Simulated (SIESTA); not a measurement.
Crystal: In2Au.

```xyz
3
Lattice="0.0000 3.2510 3.2510 3.2510 0.0000 3.2510 3.2510 3.2510 0.0000" Properties=species:S:1:pos:R:3 pbc="T T T"
Au    0.0000    0.0000    0.0000
In    4.8765    4.8765    4.8765
In    1.6255    1.6255    1.6255
```

Base run:

* Program: SIESTA 5.4.2
* Functional: PBEsol
* Potentials or basis: PseudoDojo 0.4 standard (PBEsol files)
* Basis: DZP (energy shift 0.003 Ry; two zetas on semicore shells)
* Grid cutoff: 800 Ry
* Energy shift: 0.003 Ry
* k mesh: 7 × 7 × 7
* Occupations: fermi-dirac, width 0.05 eV
* Spin: no spin polarisation

Its results: band gap on the k mesh none (metal or under the smearing width); pressure 2.4 GPa.

Task: The run is repeated on the same cell with these changes: functional from PBEsol to LDA; potentials or basis from PseudoDojo 0.4 standard (PBEsol files) to PseudoDojo 0.4 standard (LDA files). What comes out?

Result: Band gap on the k mesh none (metal or under the smearing width); pressure 0.0 GPa.

Caveats: short orbitals over semicore shells can move pressures by several GPa; the basis of atomic orbitals isn't converged, which shifts pressures, moduli and gaps.

Not every run made on this cell is shown here.

Wall times with 3 atoms in the input: LDA band structure, 84 s on one thread of AMD EPYC 9R45 (Zen 5); PBEsol single point, 2 min on one thread of Arm Neoverse V1. Launch command: `siesta < In2Au.fdf > In2Au.out 2>&1`. This isn't a like-for-like benchmark. The hosts were shared, so the times are rough.
